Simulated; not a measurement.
# Rb2PbO3: a short molecular-dynamics run

Aim: set Rb2PbO3 (a database structure, 12 atoms, not relaxed) in motion for 60 steps of 1 fs under a Langevin thermostat at 900 K, and see how temperature, energy and positions respond.

All numbers below are computed with an electronic-structure code (DFT PBE+D3(BJ), plane waves, PAW, scalar-relativistic, no spin polarisation).

### 1 The system as given

The cell holds 12 atoms (O6Pb2Rb4): a = 6.600 Å, b = 6.600 Å, c = 6.022 Å, α = 90.00°, β = 90.00°, γ = 69.32°.

Coordinates:

```xyz
12
Lattice="5.4289 3.7538 0.0000 5.4289 -3.7538 0.0000 0.0000 0.0000 -6.0220" Properties=species:S:1:pos:R:3 pbc="T T T"
Pb    5.4289   -3.0601   -4.5165
Pb    5.4289    3.0601   -1.5055
O     1.3355    0.0000    0.0000
O     9.5223    0.0000   -3.0110
O     9.5223    0.0000    0.0000
O     1.3355    0.0000   -3.0110
O     5.4289   -0.8258   -4.8778
O     5.4289    0.8258   -1.8668
Rb    3.6678    1.0811   -4.5165
Rb    7.1900   -1.0811   -1.5055
Rb    7.1900    1.0811   -4.5165
Rb    3.6678   -1.0811   -1.5055
```

### 2 Dynamics

input.yaml

```yaml
crystal:
  lattice:
    - [5.428884, 3.753834, 0.0]
    - [5.428884, -3.753834, 0.0]
    - [0.0, 0.0, -6.021964]
  atoms:
    - { symbol: Pb, position: [0.0924, 0.9076, 0.75] }
    - { symbol: Pb, position: [0.9076, 0.0924, 0.25] }
    - { symbol: O, position: [0.123, 0.123, 0.0] }
    - { symbol: O, position: [0.877, 0.877, 0.5] }
    - { symbol: O, position: [0.877, 0.877, 0.0] }
    - { symbol: O, position: [0.123, 0.123, 0.5] }
    - { symbol: O, position: [0.39, 0.61, 0.81] }
    - { symbol: O, position: [0.61, 0.39, 0.31] }
    - { symbol: Rb, position: [0.4818, 0.1938, 0.75] }
    - { symbol: Rb, position: [0.5182, 0.8062, 0.25] }
    - { symbol: Rb, position: [0.8062, 0.5182, 0.75] }
    - { symbol: Rb, position: [0.1938, 0.4818, 0.25] }
kpoints:
  mp_grid: { grid: [3, 3, 3], shift: [0.5, 0.5, 0.5] }
magnetization:
  spin_polarized: false
scf:
  occupations: { method: cold, width: 0.15 }
hamiltonian:
  pseudopotentials: { kind: paw }
  xc: pbe
  dispersion: d3bj
basis:
  ecutwfc: 420
md:
  timestep: 1.0
  n_steps: 60
  ensemble: nvt_langevin
  temperature: 900.0
  initial_velocities: maxwell_boltzmann
  seed: 56051
accuracy: high
```

The run is started by

```bash
$ dft run input.yaml --threads 2 --pin off --max-ram 2560MiB --backend cpu --events-out ev --progress --plain --runs-dir out
```

What it wrote:

```text
Warning: md: disabling space-group detection — thermal motion breaks the input geometry's symmetry, so no spatial operation reduces the k-mesh or symmetrises the density; time reversal is kept, so that k and −k are solved as one point where they differ and the mesh holds both, and exact exchange and, on two spinor components, a DFT+U term hold to it where the run has them: on two components no moment then forms, and a state that bears one, which a typed moment (crystal.atoms[].spin; refused beside efield: under a hybrid functional) reaches, can lie lower, under hf by electronvolts; crystal.symmetry.detect: false (a key that needs symmetry detection or time reversal refuses this as the deck is read) with time_reversal: false beside it drops time reversal too
Warning: RAYON_NUM_THREADS=2 ignored (pool sized by the plan → 2); use --threads N
Engine: dft, aarch64-unknown-linux-gnu
Pseudopotentials: kind: paw
Pseudopotential: Pb, paw, valence charge 14, recommended cutoff 420 eV (normal), Pb.paw
Pseudopotential: O, paw, valence charge 6, recommended cutoff 420 eV (normal), O.paw
Pseudopotential: Rb, paw, valence charge 9, recommended cutoff 420 eV (normal), Rb.paw
Functional definition: PBE
  parameter kappa = 0.804
  parameter beta = 0.06672455060314922
  exchange = pbe_x(kappa = kappa, mu = beta*pi^2/3)
  correlation = pbe_c(beta = beta)
Crystal: 12 atoms, lattice volume = 245.445 Å³
Basis set: ecut = 420 eV, 4723 PW (Γ), exchange–correlation on 108×108×96 points (8 copies of the dense FFT grid, shifted against one another)
Bands: 62, of which v1, the nominal top of the filled ones, is band 50 counted from 1 (49 counted from 0)
Symmetry: 1 space group operations
k-points: 14 of 27 (time reversal used)
Non-local potential: Pb, projectors of the file, l = 0: 2, l = 1: 2, l = 2: 2, l = 3: 2
Non-local potential: O, projectors of the file, l = 0: 2, l = 1: 2, l = 2: 1
Non-local potential: Rb, projectors of the file, l = 0: 3, l = 1: 2, l = 2: 2
PAW form: soft (Blöchl's): semilocal exchange-correlation on the pseudo side does not see the compensation charge
PAW one-centre angular grid: Pb, 590 points (default); XC on 64 Gauss nodes
PAW one-centre angular grid: O, 110 points (default); XC on 64 Gauss nodes
PAW one-centre angular grid: Rb, 110 points (default); XC on 64 Gauss nodes
Initial density: superposition of atomic densities (neutral atoms: chi_scale 0, normalization atom), corrected by the library's trained network
Initial wavefunctions: pseudopotential atomic-orbital guess
Functional: x = pbe(κ = 0.804, μ = 0.2195149727645171), c = pbe(β = 0.06672455060314922)
SCF iter   1: F=—  HF=-40287.523251 eV  |F-HF|=—  |Δ(HF+E_count)|=         —  Δρ=1.61e-3  dr2=3.51e-3  ethr=1.77e-3  ⟨swp⟩=8.2  Hψ=4150  notcnv=0  defer=9
preconditioner: auto → Resta (q_TF=auto, 2.349 Å⁻¹)  ε∞=3.5  [insulator: Δε(μ)=1.316 eV  Ē_g=14.335 eV  σ=0.150 eV  W_gap=1.00  n_scr=62 (ndim 8)  ℏωp=22.7 eV  f_vac=0.058  D(μ)=-0.00/eV (n_scr^D=0)  ε∞_Penn≈3.5]
SCF iter   2: F=—  HF=-40287.525153 eV  |F-HF|=—  |Δ(HF+E_count)|=   1.90e-3  S|Δr|=   1.93e-8  Δρ=1.19e-3  dr2=2.48e-3  ethr=3.51e-6  ⟨swp⟩=3.0  Hψ=1928  notcnv=0  defer=9
SCF iter   3: F=—  HF=-40287.525168 eV  |F-HF|=—  |Δ(HF+E_count)|=   1.50e-5  S|Δr|=   1.34e-8  Δρ=5.74e-4  dr2=3.78e-4  ethr=2.48e-6  ⟨swp⟩=2.0  Hψ=955  notcnv=0  defer=9
SCF iter   4: F=—  HF=-40287.525555 eV  |F-HF|=—  |Δ(HF+E_count)|=   3.87e-4  S|Δr|=   2.76e-9  Δρ=1.67e-4  dr2=3.88e-5  ethr=3.78e-7  ⟨swp⟩=2.0  Hψ=1039  notcnv=0  defer=9
SCF iter   5: F=—  HF=-40287.525611 eV  |F-HF|=—  |Δ(HF+E_count)|=   5.60e-5  S|Δr|=  8.14e-10  Δρ=4.62e-5  dr2=5.48e-6  ethr=3.88e-8  ⟨swp⟩=2.0  Hψ=1039  notcnv=0  defer=9
SCF iter   6: F=—  HF=-40287.525506 eV  |F-HF|=—  |Δ(HF+E_count)|=   1.05e-4  S|Δr|=  2.75e-10  Δρ=3.14e-5  dr2=2.30e-6  ethr=5.48e-9  ⟨swp⟩=2.0  Hψ=1280  notcnv=0  defer=9
SCF iter   7: F=—  HF=-40287.525506 eV  |F-HF|=—  |Δ(HF+E_count)|=   1.23e-7  S|Δr|=  1.12e-11  Δρ=9.03e-6  dr2=1.87e-7  ethr=2.30e-9  ⟨swp⟩=2.0  Hψ=1145  notcnv=0  defer=9
SCF iter   8: F=—  HF=-40287.525506 eV  |F-HF|=—  |Δ(HF+E_count)|=   8.34e-8  S|Δr|=  1.38e-11  Δρ=5.36e-6  dr2=6.87e-8  ethr=1.87e-10  ⟨swp⟩=2.1  Hψ=1311  notcnv=0  defer=9
SCF iter   9: F=-40287.525506 eV  HF=-40287.525506 eV  |F-HF|=3.24e-9  |Δ(HF+E_count)|=   7.39e-9  S|Δr|=  3.89e-12  Δρ=1.23e-6  dr2=3.73e-9  ethr=1.20e-11  ⟨swp⟩=4.0  Hψ=3601  notcnv=0
SCF 1 converged in 9 iterations: F = -40287.525506 eV  dr2 = 3.73e-9
md step     0: t =     0.00 fs  T =   825.0 K  F+E_penalty+E_count = -40287.52550583 eV  E_kin = 1.279674 eV  (9 SCF iters)
Initial density: handed on by an earlier stage of this run
Initial wavefunctions: those handed on with the density
iter 1 solved again at ethr=2.92e-6 eV; its pass at ethr=3.10e-3 eV (dr2=2.92e-3 eV) is discarded
SCF iter   1: F=—  HF=-40287.523845 eV  |F-HF|=—  |Δ(HF+E_count)|=         —  Δρ=1.61e-3  dr2=2.28e-3  ethr=2.92e-6  ⟨swp⟩=3.1  Hψ=4265  notcnv=0
preconditioner: auto → Resta (q_TF=auto, 2.349 Å⁻¹)  ε∞=3.5  [insulator: Δε(μ)=1.293 eV  Ē_g=14.331 eV  σ=0.150 eV  W_gap=1.00  n_scr=62 (ndim 8)  ℏωp=22.7 eV  f_vac=0.058  D(μ)=-0.00/eV (n_scr^D=0)  ε∞_Penn≈3.5]
SCF iter   2: F=—  HF=-40287.523600 eV  |F-HF|=—  |Δ(HF+E_count)|=   2.45e-4  S|Δr|=  5.22e-10  Δρ=8.54e-4  dr2=7.57e-4  ethr=2.28e-6  ⟨swp⟩=2.0  Hψ=1032  notcnv=0
SCF iter   3: F=—  HF=-40287.523585 eV  |F-HF|=—  |Δ(HF+E_count)|=   1.53e-5  S|Δr|=  2.92e-10  Δρ=5.22e-4  dr2=5.02e-4  ethr=7.57e-7  ⟨swp⟩=2.1  Hψ=1445  notcnv=0
SCF iter   4: F=—  HF=-40287.523530 eV  |F-HF|=—  |Δ(HF+E_count)|=   5.46e-5  S|Δr|=  1.12e-10  Δρ=1.02e-4  dr2=2.16e-5  ethr=5.02e-7  ⟨swp⟩=2.0  Hψ=1016  notcnv=0
SCF iter   5: F=—  HF=-40287.523554 eV  |F-HF|=—  |Δ(HF+E_count)|=   2.33e-5  S|Δr|=  2.16e-11  Δρ=5.49e-5  dr2=7.59e-6  ethr=2.16e-8  ⟨swp⟩=2.0  Hψ=1083  notcnv=0
SCF iter   6: F=—  HF=-40287.523443 eV  |F-HF|=—  |Δ(HF+E_count)|=   1.11e-4  S|Δr|=  1.24e-10  Δρ=1.94e-5  dr2=9.56e-7  ethr=7.59e-9  ⟨swp⟩=2.0  Hψ=1075  notcnv=0
SCF iter   7: F=—  HF=-40287.523443 eV  |F-HF|=—  |Δ(HF+E_count)|=   1.69e-7  S|Δr|=  9.29e-11  Δρ=1.06e-5  dr2=2.21e-7  ethr=9.56e-10  ⟨swp⟩=2.0  Hψ=1127  notcnv=0
SCF iter   8: F=—  HF=-40287.523443 eV  |F-HF|=—  |Δ(HF+E_count)|=   1.06e-7  S|Δr|=  9.00e-11  Δρ=6.65e-6  dr2=1.08e-7  ethr=2.21e-10  ⟨swp⟩=2.1  Hψ=1337  notcnv=0
SCF iter   9: F=-40287.523443 eV  HF=-40287.523443 eV  |F-HF|=2.52e-9  |Δ(HF+E_count)|=  4.73e-10  S|Δr|=  5.83e-11  Δρ=1.65e-6  dr2=6.00e-9  ethr=1.20e-11  ⟨swp⟩=4.0  Hψ=3661  notcnv=0
SCF 2 converged in 9 iterations: F = -40287.523443 eV  dr2 = 6.00e-9
md step     1: t =     1.00 fs  T =   804.4 K  F+E_penalty+E_count = -40287.52344288 eV  E_kin = 1.247653 eV  (9 SCF iters)
iter 1 solved again at ethr=3.01e-6 eV; its pass at ethr=3.10e-3 eV (dr2=3.01e-3 eV) is discarded
SCF iter   1: F=—  HF=-40287.525816 eV  |F-HF|=—  |Δ(HF+E_count)|=         —  Δρ=1.60e-3  dr2=2.35e-3  ethr=3.01e-6  ⟨swp⟩=3.1  Hψ=4248  notcnv=0
preconditioner: auto → Resta (q_TF=auto, 2.349 Å⁻¹)  ε∞=3.5  [insulator: Δε(μ)=1.286 eV  Ē_g=14.326 eV  σ=0.150 eV  W_gap=1.00  n_scr=62 (ndim 8)  ℏωp=22.7 eV  f_vac=0.058  D(μ)=0.00/eV (n_scr^D=0)  ε∞_Penn≈3.5]
SCF iter   2: F=—  HF=-40287.525565 eV  |F-HF|=—  |Δ(HF+E_count)|=   2.51e-4  S|Δr|=   2.57e-9  Δρ=8.57e-4  dr2=7.94e-4  ethr=2.35e-6  ⟨swp⟩=2.0  Hψ=1037  notcnv=0
SCF iter   3: F=—  HF=-40287.525534 eV  |F-HF|=—  |Δ(HF+E_count)|=   3.12e-5  S|Δr|=   2.47e-9  Δρ=5.10e-4  dr2=4.50e-4  ethr=7.94e-7  ⟨swp⟩=2.0  Hψ=1383  notcnv=0
SCF iter   4: F=—  HF=-40287.525493 eV  |F-HF|=—  |Δ(HF+E_count)|=   4.06e-5  S|Δr|=   1.12e-9  Δρ=1.06e-4  dr2=2.29e-5  ethr=4.50e-7  ⟨swp⟩=2.0  Hψ=1016  notcnv=0
SCF iter   5: F=—  HF=-40287.525514 eV  |F-HF|=—  |Δ(HF+E_count)|=   2.11e-5  S|Δr|=  1.44e-10  Δρ=5.16e-5  dr2=6.68e-6  ethr=2.29e-8  ⟨swp⟩=2.0  Hψ=1083  notcnv=0
SCF iter   6: F=—  HF=-40287.525399 eV  |F-HF|=—  |Δ(HF+E_count)|=   1.16e-4  S|Δr|=  1.27e-10  Δρ=2.47e-5  dr2=1.58e-6  ethr=6.68e-9  ⟨swp⟩=2.0  Hψ=1093  notcnv=0
```

### 3 More of the same log

The log, continued:

```text
SCF iter   7: F=—  HF=-40287.525399 eV  |F-HF|=—  |Δ(HF+E_count)|=   6.14e-8  S|Δr|=  1.14e-10  Δρ=1.01e-5  dr2=1.92e-7  ethr=1.58e-9  ⟨swp⟩=2.0  Hψ=1097  notcnv=0
SCF iter   8: F=—  HF=-40287.525399 eV  |F-HF|=—  |Δ(HF+E_count)|=   1.40e-7  S|Δr|=  1.24e-10  Δρ=8.57e-6  dr2=1.85e-7  ethr=1.92e-10  ⟨swp⟩=2.6  Hψ=1643  notcnv=0
SCF iter   9: F=-40287.525399 eV  HF=-40287.525399 eV  |F-HF|=2.53e-9  |Δ(HF+E_count)|=   1.01e-8  S|Δr|=  9.27e-11  Δρ=1.67e-6  dr2=6.10e-9  ethr=1.20e-11  ⟨swp⟩=4.0  Hψ=3586  notcnv=0
SCF 3 converged in 9 iterations: F = -40287.525399 eV  dr2 = 6.10e-9
md step     2: t =     2.00 fs  T =   810.5 K  F+E_penalty+E_count = -40287.52539900 eV  E_kin = 1.257175 eV  (9 SCF iters)
[... from here on, the SCF cycles and remarks between the steps are left out ...]
md step     3: t =     3.00 fs  T =   806.2 K  F+E_penalty+E_count = -40287.52874671 eV  E_kin = 1.250530 eV  (9 SCF iters)
md step     4: t =     4.00 fs  T =   809.0 K  F+E_penalty+E_count = -40287.53471480 eV  E_kin = 1.254827 eV  (9 SCF iters)
md step     5: t =     5.00 fs  T =   822.3 K  F+E_penalty+E_count = -40287.54508390 eV  E_kin = 1.275502 eV  (7 SCF iters)
md step     6: t =     6.00 fs  T =   825.0 K  F+E_penalty+E_count = -40287.55841067 eV  E_kin = 1.279714 eV  (6 SCF iters)
md step     7: t =     7.00 fs  T =   830.4 K  F+E_penalty+E_count = -40287.57834862 eV  E_kin = 1.288043 eV  (7 SCF iters)
md step     8: t =     8.00 fs  T =   895.3 K  F+E_penalty+E_count = -40287.61042677 eV  E_kin = 1.388690 eV  (8 SCF iters)
md step     9: t =     9.00 fs  T =   949.2 K  F+E_penalty+E_count = -40287.65237513 eV  E_kin = 1.472323 eV  (7 SCF iters)
md step    10: t =    10.00 fs  T =   913.2 K  F+E_penalty+E_count = -40287.69963052 eV  E_kin = 1.416447 eV  (10 SCF iters)
md step    11: t =    11.00 fs  T =   967.2 K  F+E_penalty+E_count = -40287.75107605 eV  E_kin = 1.500295 eV  (7 SCF iters)
md step    12: t =    12.00 fs  T =   956.8 K  F+E_penalty+E_count = -40287.80379754 eV  E_kin = 1.484123 eV  (7 SCF iters)
md step    13: t =    13.00 fs  T =   935.8 K  F+E_penalty+E_count = -40287.85643943 eV  E_kin = 1.451591 eV  (6 SCF iters)
md step    14: t =    14.00 fs  T =   942.9 K  F+E_penalty+E_count = -40287.90784173 eV  E_kin = 1.462520 eV  (7 SCF iters)
md step    15: t =    15.00 fs  T =   985.1 K  F+E_penalty+E_count = -40287.95399482 eV  E_kin = 1.527983 eV  (7 SCF iters)
md step    16: t =    16.00 fs  T =  1061.6 K  F+E_penalty+E_count = -40287.99413345 eV  E_kin = 1.646697 eV  (7 SCF iters)
md step    17: t =    17.00 fs  T =  1071.0 K  F+E_penalty+E_count = -40288.02480471 eV  E_kin = 1.661322 eV  (6 SCF iters)
md step    18: t =    18.00 fs  T =  1106.9 K  F+E_penalty+E_count = -40288.04276272 eV  E_kin = 1.716898 eV  (8 SCF iters)
md step    19: t =    19.00 fs  T =  1147.5 K  F+E_penalty+E_count = -40288.04579845 eV  E_kin = 1.779850 eV  (7 SCF iters)
md step    20: t =    20.00 fs  T =  1190.2 K  F+E_penalty+E_count = -40288.03215327 eV  E_kin = 1.846077 eV  (10 SCF iters)
md step    21: t =    21.00 fs  T =  1128.5 K  F+E_penalty+E_count = -40288.00155066 eV  E_kin = 1.750428 eV  (7 SCF iters)
md step    22: t =    22.00 fs  T =  1142.7 K  F+E_penalty+E_count = -40287.95321389 eV  E_kin = 1.772411 eV  (7 SCF iters)
md step    23: t =    23.00 fs  T =  1167.2 K  F+E_penalty+E_count = -40287.88861759 eV  E_kin = 1.810502 eV  (7 SCF iters)
md step    24: t =    24.00 fs  T =  1083.4 K  F+E_penalty+E_count = -40287.80857007 eV  E_kin = 1.680440 eV  (7 SCF iters)
md step    25: t =    25.00 fs  T =  1023.7 K  F+E_penalty+E_count = -40287.71453636 eV  E_kin = 1.587825 eV  (7 SCF iters)
md step    26: t =    26.00 fs  T =   953.3 K  F+E_penalty+E_count = -40287.61416672 eV  E_kin = 1.478721 eV  (7 SCF iters)
md step    27: t =    27.00 fs  T =   937.3 K  F+E_penalty+E_count = -40287.51119296 eV  E_kin = 1.453933 eV  (7 SCF iters)
md step    28: t =    28.00 fs  T =   887.3 K  F+E_penalty+E_count = -40287.40730885 eV  E_kin = 1.376381 eV  (7 SCF iters)
md step    29: t =    29.00 fs  T =   809.6 K  F+E_penalty+E_count = -40287.31415777 eV  E_kin = 1.255830 eV  (7 SCF iters)
md step    30: t =    30.00 fs  T =   783.1 K  F+E_penalty+E_count = -40287.23541562 eV  E_kin = 1.214660 eV  (9 SCF iters)
md step    31: t =    31.00 fs  T =   759.7 K  F+E_penalty+E_count = -40287.17294846 eV  E_kin = 1.178411 eV  (6 SCF iters)
md step    32: t =    32.00 fs  T =   722.6 K  F+E_penalty+E_count = -40287.13415767 eV  E_kin = 1.120774 eV  (8 SCF iters)
md step    33: t =    33.00 fs  T =   720.3 K  F+E_penalty+E_count = -40287.11795510 eV  E_kin = 1.117279 eV  (8 SCF iters)
md step    34: t =    34.00 fs  T =   679.4 K  F+E_penalty+E_count = -40287.12581603 eV  E_kin = 1.053834 eV  (7 SCF iters)
md step    35: t =    35.00 fs  T =   696.2 K  F+E_penalty+E_count = -40287.15793951 eV  E_kin = 1.079830 eV  (8 SCF iters)
md step    36: t =    36.00 fs  T =   686.6 K  F+E_penalty+E_count = -40287.20303690 eV  E_kin = 1.064968 eV  (6 SCF iters)
md step    37: t =    37.00 fs  T =   725.1 K  F+E_penalty+E_count = -40287.25762669 eV  E_kin = 1.124643 eV  (7 SCF iters)
md step    38: t =    38.00 fs  T =   794.0 K  F+E_penalty+E_count = -40287.31884876 eV  E_kin = 1.231604 eV  (7 SCF iters)
md step    39: t =    39.00 fs  T =   832.9 K  F+E_penalty+E_count = -40287.37769446 eV  E_kin = 1.291863 eV  (7 SCF iters)
md step    40: t =    40.00 fs  T =   914.9 K  F+E_penalty+E_count = -40287.42673821 eV  E_kin = 1.419046 eV  (11 SCF iters)
md step    41: t =    41.00 fs  T =  1066.2 K  F+E_penalty+E_count = -40287.46344626 eV  E_kin = 1.653774 eV  (6 SCF iters)
md step    42: t =    42.00 fs  T =  1039.5 K  F+E_penalty+E_count = -40287.48804406 eV  E_kin = 1.612344 eV  (8 SCF iters)
md step    43: t =    43.00 fs  T =  1013.3 K  F+E_penalty+E_count = -40287.49882672 eV  E_kin = 1.571757 eV  (7 SCF iters)
md step    44: t =    44.00 fs  T =   973.7 K  F+E_penalty+E_count = -40287.49750379 eV  E_kin = 1.510279 eV  (7 SCF iters)
md step    45: t =    45.00 fs  T =   932.6 K  F+E_penalty+E_count = -40287.48839082 eV  E_kin = 1.446541 eV  (7 SCF iters)
md step    46: t =    46.00 fs  T =   963.9 K  F+E_penalty+E_count = -40287.47633095 eV  E_kin = 1.495175 eV  (7 SCF iters)
md step    47: t =    47.00 fs  T =   938.7 K  F+E_penalty+E_count = -40287.45704395 eV  E_kin = 1.455961 eV  (7 SCF iters)
md step    48: t =    48.00 fs  T =   939.1 K  F+E_penalty+E_count = -40287.42946055 eV  E_kin = 1.456651 eV  (7 SCF iters)
md step    49: t =    49.00 fs  T =   940.7 K  F+E_penalty+E_count = -40287.39905258 eV  E_kin = 1.459185 eV  (7 SCF iters)
md step    50: t =    50.00 fs  T =   865.4 K  F+E_penalty+E_count = -40287.36830829 eV  E_kin = 1.342325 eV  (10 SCF iters)
md step    51: t =    51.00 fs  T =   809.2 K  F+E_penalty+E_count = -40287.34001101 eV  E_kin = 1.255231 eV  (6 SCF iters)
md step    52: t =    52.00 fs  T =   790.9 K  F+E_penalty+E_count = -40287.31359042 eV  E_kin = 1.226818 eV  (7 SCF iters)
md step    53: t =    53.00 fs  T =   745.5 K  F+E_penalty+E_count = -40287.29041257 eV  E_kin = 1.156286 eV  (7 SCF iters)
md step    54: t =    54.00 fs  T =   623.1 K  F+E_penalty+E_count = -40287.27128407 eV  E_kin = 0.966523 eV  (7 SCF iters)
md step    55: t =    55.00 fs  T =   630.7 K  F+E_penalty+E_count = -40287.25646581 eV  E_kin = 0.978312 eV  (7 SCF iters)
md step    56: t =    56.00 fs  T =   630.2 K  F+E_penalty+E_count = -40287.24330041 eV  E_kin = 0.977560 eV  (7 SCF iters)
md step    57: t =    57.00 fs  T =   641.0 K  F+E_penalty+E_count = -40287.23374357 eV  E_kin = 0.994228 eV  (7 SCF iters)
md step    58: t =    58.00 fs  T =   619.5 K  F+E_penalty+E_count = -40287.22797470 eV  E_kin = 0.960886 eV  (7 SCF iters)
md step    59: t =    59.00 fs  T =   603.9 K  F+E_penalty+E_count = -40287.22558265 eV  E_kin = 0.936652 eV  (6 SCF iters)
iter 1 solved again at ethr=1.48e-6 eV; its pass at ethr=3.10e-3 eV (dr2=1.48e-3 eV) is discarded
SCF iter   1: F=—  HF=-40287.228679 eV  |F-HF|=—  |Δ(HF+E_count)|=         —  Δρ=1.49e-3  dr2=2.11e-3  ethr=1.48e-6  ⟨swp⟩=3.1  Hψ=4571  notcnv=0
preconditioner: auto → Resta (q_TF=auto, 2.349 Å⁻¹)  ε∞=3.6  [insulator: Δε(μ)=1.407 eV  Ē_g=14.145 eV  σ=0.150 eV  W_gap=1.00  n_scr=62 (ndim 8)  ℏωp=22.7 eV  f_vac=0.067  D(μ)=-0.00/eV (n_scr^D=0)  ε∞_Penn≈3.6]
SCF iter   2: F=—  HF=-40287.228419 eV  |F-HF|=—  |Δ(HF+E_count)|=   2.60e-4  S|Δr|=  1.33e-10  Δρ=7.43e-4  dr2=7.15e-4  ethr=1.48e-6  ⟨swp⟩=2.0  Hψ=1512  notcnv=0
SCF iter   3: F=—  HF=-40287.228376 eV  |F-HF|=—  |Δ(HF+E_count)|=   4.26e-5  S|Δr|=  1.91e-10  Δρ=4.50e-4  dr2=2.41e-4  ethr=7.15e-7  ⟨swp⟩=2.0  Hψ=1092  notcnv=0
SCF iter   4: F=—  HF=-40287.228361 eV  |F-HF|=—  |Δ(HF+E_count)|=   1.49e-5  S|Δr|=  1.03e-10  Δρ=1.86e-4  dr2=5.42e-5  ethr=2.41e-7  ⟨swp⟩=2.0  Hψ=1217  notcnv=0
SCF iter   5: F=—  HF=-40287.228352 eV  |F-HF|=—  |Δ(HF+E_count)|=   8.95e-6  S|Δr|=  3.36e-11  Δρ=4.53e-5  dr2=4.70e-6  ethr=5.42e-8  ⟨swp⟩=2.0  Hψ=1031  notcnv=0
SCF iter   6: F=—  HF=-40287.228249 eV  |F-HF|=—  |Δ(HF+E_count)|=   1.03e-4  S|Δr|=  3.60e-12  Δρ=4.28e-5  dr2=4.67e-6  ethr=4.70e-9  ⟨swp⟩=2.1  Hψ=1271  notcnv=0
SCF iter   7: F=—  HF=-40287.228248 eV  |F-HF|=—  |Δ(HF+E_count)|=   5.07e-7  S|Δr|=  1.05e-12  Δρ=7.76e-6  dr2=1.45e-7  ethr=4.67e-9  ⟨swp⟩=2.0  Hψ=1019  notcnv=0
SCF iter   8: F=—  HF=-40287.228248 eV  |F-HF|=—  |Δ(HF+E_count)|=   1.20e-7  S|Δr|=  1.05e-12  Δρ=1.27e-5  dr2=4.26e-7  ethr=1.45e-10  ⟨swp⟩=2.0  Hψ=1498  notcnv=0
SCF iter   9: F=-40287.228248 eV  HF=-40287.228248 eV  |F-HF|=2.53e-9  |Δ(HF+E_count)|=   4.92e-8  S|Δr|=  9.00e-13  Δρ=1.57e-6  dr2=7.08e-9  ethr=1.20e-11  ⟨swp⟩=4.0  Hψ=3731  notcnv=0
SCF 61 converged in 9 iterations: F = -40287.228248 eV  dr2 = 7.08e-9
md step    60: t =    60.00 fs  T =   615.9 K  F+E_penalty+E_count = -40287.22824814 eV  E_kin = 0.955277 eV  (9 SCF iters)
SCF converged after 9 iterations
Stability not checked: this state was not tested for a lower state beside it, because cold or Methfessel-Paxton smearing, or corrected tetrahedra, fill the levels in a way that the test cannot read (fill_not_monotonic; see scf.lower_state_search)
Free energy (F): -40287.228248 eV
F+E_penalty+E_count: -40287.228248 eV  (lagrangian_ev)
Harris-Foulkes:  -40287.228248 eV  (|F-HF|=2.53e-9)
Internal energy: -40287.228248 eV  (E = F + TS)
E sigma→0 (E₀):  -40287.228248 eV
Fermi energy:    6.389356 eV
Step filling:    the computed levels leave a gap of 1.4067 eV = 9.4 smearing widths at the electron count; against every level under it full and every level over it empty, smearing changes F+E_penalty+E_count by -2.79e-11 meV and its σ→0 estimate by -2.83e-9 meV
--- Per-component energies (eV) ---
  E_band       = -417.137928
  E_kinetic    = 2401.054415
  E_local      = -7213.320572  (includes V_loc(G=0)·N_el)
  E_nonlocal   = 1689.888893
  E_hartree    = 2568.613396
  E_xc         = -1403.950242
  E_vxc        = -1375.195800  (∫ρ·V_xc dr)
  E_paw        = -32246.942219  (= ΣΔE_a)
  E_vpaw       = -1056.805727  (= ΣTr[D̂ρ^β])
  E_aug_tail   = 0.014236  (compensation charges beyond the density's cutoff)
  E_ewald      = -6080.259722
  E_disp       = -2.326434  (pairwise vdW)
  E_smearing   = 0.000000  (= −TS)
  E_closure    = 0.000000  (closes the sum)
  E_count      = -0.000000  (occupations off the electron count; not in F)
  Σ components = -40287.228248   (vs F -40287.228248, Δ=0.00e0)
--- Forces (eV/Å), atoms counted from 1 ---
  atom   1  Pb    -0.47492218     0.90529355     0.14546737
  atom   2  Pb    -1.02375566    -0.29658091    -1.11978965
  atom   3  O      0.23474204     0.00507862     0.19989875
  atom   4  O      0.25197675    -0.19913609    -1.15493218
  atom   5  O      0.21743523    -0.29649306     0.53872568
  atom   6  O      0.44065372    -0.23777251     0.30743378
  atom   7  O     -0.67340308    -3.03745047    -0.07131834
  atom   8  O      0.79025290     1.61112298     0.69750243
  atom   9  Rb    -0.20887970     0.51113311    -0.09787580
  atom  10  Rb     0.37125068    -0.43552157    -0.25448222
  atom  11  Rb     0.60190089     0.63594971     0.38096528
  atom  12  Rb    -0.52728444     0.83435482     0.42840031
  max |Σ_I F_I| component: 3.29e-5 eV/Å
--- MD trajectory: 60 steps, t = 0.0 → 60.0 fs ---
  final state: T = 615.9 K   F+E_penalty+E_count = -40287.22824814 eV   E_kin = 0.955277 eV
```

It took 18 min on 2 threads of Arm Neoverse N1, shared host; peak memory 0.84 GiB.

[end of part 1 of 2]
